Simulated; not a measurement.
## H interstitial in BP

Method: DFT PBE, scalar-relativistic, plane waves, PAW. Settings: 420 eV cutoff, 2×2×2 k-mesh, shifted by half a step, Gaussian smearing of 0.01 eV, collinear spin in charge 0 alone.

Host crystal, relaxed:

```cif
data_structure
_symmetry_space_group_name_H-M 'P 1'
_symmetry_Int_Tables_number 1
_cell_length_a 3.1997
_cell_length_b 3.1997
_cell_length_c 5.3056
_cell_angle_alpha 90.000
_cell_angle_beta 90.000
_cell_angle_gamma 120.000
_cell_volume 47.04
loop_
_atom_site_label
_atom_site_type_symbol
_atom_site_fract_x
_atom_site_fract_y
_atom_site_fract_z
_atom_site_occupancy
B1 B 0.66667 0.33333 0.50038 1
B2 B 0.33333 0.66667 0.00038 1
P1 P 0.66667 0.33333 0.87462 1
P2 P 0.33333 0.66667 0.37462 1
```

Supercell of 48 atoms, rows in host cell vectors: 0 -2 -1; -2 0 -1; 2 2 -1. Atoms relax at the host's cell, keeping the symmetry that the supercell leaves at the site. The cell is small, so energies carry finite-size errors of tenths of an eV. The host's Kohn–Sham gap is 1.08 eV. Atoms are taken from and returned to the elements' standard states. Charged cells are corrected for image charges with the computed static dielectric tensor (mean 9.2) and aligned with the host's potential at far atoms (alignment terms reach 0.07 eV). No band-filling term is added, and the Fermi level counts from the host's valence band top.

Defect: H interstitial set at (0.000, 0.000, 0.208) of the host cell. In charge +1 some atom moved by up to 1.3 Å, so the relaxed defect can differ in kind from the start. Before relaxation its nearest neighbours are 3 P at 2.05 Å, 3 B at 2.15 Å, 3 B at 2.41 Å.

```json
{"charge": "+1", "E_f at the valence band top (eV)": "3.01", "over the neutral state (eV)": "0.37", "moment (μB)": "0.00", "largest move (Å)": "1.29", "atoms near the site": "3 B at 1.87 Å, 3 P at 1.93 Å"}
{"charge": "0", "E_f at the valence band top (eV)": "2.64", "over the neutral state (eV)": "0.00", "moment (μB)": "1.00", "largest move (Å)": "0.02", "atoms near the site": "3 P at 2.04 Å, 3 B at 2.15 Å, 3 B at 2.43 Å"}
{"charge": "-1", "E_f at the valence band top (eV)": "2.89", "over the neutral state (eV)": "0.25", "moment (μB)": "0.00", "largest move (Å)": "0.07", "atoms near the site": "3 P at 1.96 Å, 3 B at 2.19 Å, 3 B at 2.39 Å"}
```

Among the charges computed the stable one is 0 at the valence band top, changing to -1 at 0.25 eV. Other sites of the defect weren't tried.

Run times: 7 of the runs behind this (inputs of 2 to 49 atoms) took 0.82 s to 2.1 min of wall time each (median 6.1 s), on 1 to 8 threads of Arm Neoverse V1 (where recorded). Among them: PBE single point (48 atoms), 6.1 s on 4 threads; PBE relaxation (3 runs, 49 atoms), 47 s to 2.1 min each on 4 threads. Launch command of the longest: `dft run input.yaml --threads 4 --pin off --max-ram 6144MiB --backend cpu --events-out ev --progress --plain --runs-dir out`. This isn't a like-for-like benchmark. Some machines were shared with other jobs. The program was a development build.
